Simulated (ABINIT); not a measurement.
Crystal: MgSe.

```
Se Mg
1.0
     0.00000    2.72550    2.72550
     2.72550    0.00000    2.72550
     2.72550    2.72550    0.00000
Se Mg
1 1
Cartesian
  2.7255 2.7255 2.7255
  0.0000 0.0000 0.0000
```

Program: ABINIT 10.8.3 (patched build). Alike in all runs: no spin polarisation; cell as given.

Task: Order these runs on this cell by their band gap on the k mesh, lowest first.
A. level PBE0; potentials or basis SG15 NC PBE v1.2; k mesh 6 × 6 × 6; cutoff (eV) 871; smearing fixed; most SCF steps 60
B. level HSE06; potentials or basis SG15 NC PBE v1.2; k mesh 6 × 6 × 6; cutoff (eV) 871; smearing fixed; most SCF steps 60
C. level PBE; potentials or basis SG15 NC PBE v1.2; k mesh 6 × 6 × 6; cutoff (eV) 871; smearing fixed
D. level r2SCAN; potentials or basis JTH PAW PBE v2.0; k mesh 8 × 8 × 8; cutoff (eV) 626; smearing fermi-dirac 0.05 eV; fine-grid cutoff 1224.51 eV
E. level TB-mBJ; potentials or basis JTH PAW LDA v2.0; k mesh 8 × 8 × 8; cutoff (eV) 626; smearing fermi-dirac 0.05 eV; fine-grid cutoff 1224.51 eV

Result: C (1.79 eV), D (2.49 eV), B (2.65 eV), E (2.89 eV), A (3.30 eV).

Caveats: the constant c of TB-mBJ comes from the pseudo density here, which moves gaps by up to 0.3 eV between sets of potentials (some runs); Libxc's HSE differs a little from that of other programs (some runs).

A k mesh can miss the band edges.

Not every run made on this cell is shown here.

Wall-clock times with 2 atoms in the input: PBE single point, 2.2 s on 8 MPI ranks; r2SCAN band structure, 2.5 min on one thread; TB-mBJ band structure, 4.2 min on one thread; HSE06 single point, 19 min on 8 MPI ranks; PBE0 single point, 21 min on 8 MPI ranks. They ran on Arm Neoverse V2 or Intel Xeon Platinum 8488C (Sapphire Rapids). The times give a sense of scale, and aren't a controlled comparison. The hosts were shared, so the times are rough.
